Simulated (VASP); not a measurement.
Here is a VASP 6.6.1 calculation.

Contents of INCAR:

```
SYSTEM = BaSi
PREC = Accurate ; ENCUT = 600
EDIFF = 1E-7 ; ISMEAR = 1
SIGMA = 0.1 ; LREAL = .False.
LASPH = .True. ; NELM = 80
ALGO = Normal ; ISIF = 3
LWAVE = .False. ; LCHARG = .False.
IBRION = 2 ; NSW = 90
EDIFFG = -0.005 ; KPAR = 2
```

File KPOINTS:

```
regular mesh
0
Gamma
  8 8 10
  0 0 0
```

The input POSCAR:

```
BaSi                                    
1.0
    2.4516262187     -5.9604883695     -0.0000000000
    2.4516262187      5.9604883695      0.0000000000
    0.0000000000      0.0000000000      4.0372016086
  Ba              Si            
     2     2
Direct
     0.8567725977879558    0.1432274022120442    0.2500000000000000
     0.1432274022120442    0.8567725977879558    0.7500000000000000
     0.5575010117375445    0.4424989882624554    0.2500000000000000
     0.4424989882624554    0.5575010117375445    0.7500000000000000
```

Potentials or basis: VASP PAW LDA potentials, release 64 (Ba_sv, Si).

Launch:

```console
$ cat potpaw_LDA.64/Ba_sv/POTCAR potpaw_LDA.64/Si/POTCAR > POTCAR
$ mpirun -np 2 vasp_std > vasp.out
```

Question: Estimate the band gap on the k mesh.

Answer: None (metal or under the smearing width).

Question: Predict the relaxed volume.

Answer: 29.49 Å³/atom.

Final structure:
```xyz
4
Lattice="2.4518 -5.9588 0.0000 2.4518 5.9588 0.0000 0.0000 0.0000 4.0373" Properties=species:S:1:pos:R:3 pbc="T T T"
Ba    2.4518   -4.2516    1.0093
Ba    2.4518    4.2516    3.0280
Si    2.4518   -0.6856    1.0093
Si    2.4518    0.6856    3.0280
```

Spin-orbit coupling is left out, which matters for the levels of Ba.

Run time: the LDA cell relaxation behind this (4 atoms in its input) took 2.2 min of wall time on 2 MPI ranks of AMD EPYC 9R45 (Zen 5). The host was shared with other jobs, which can slow a run.
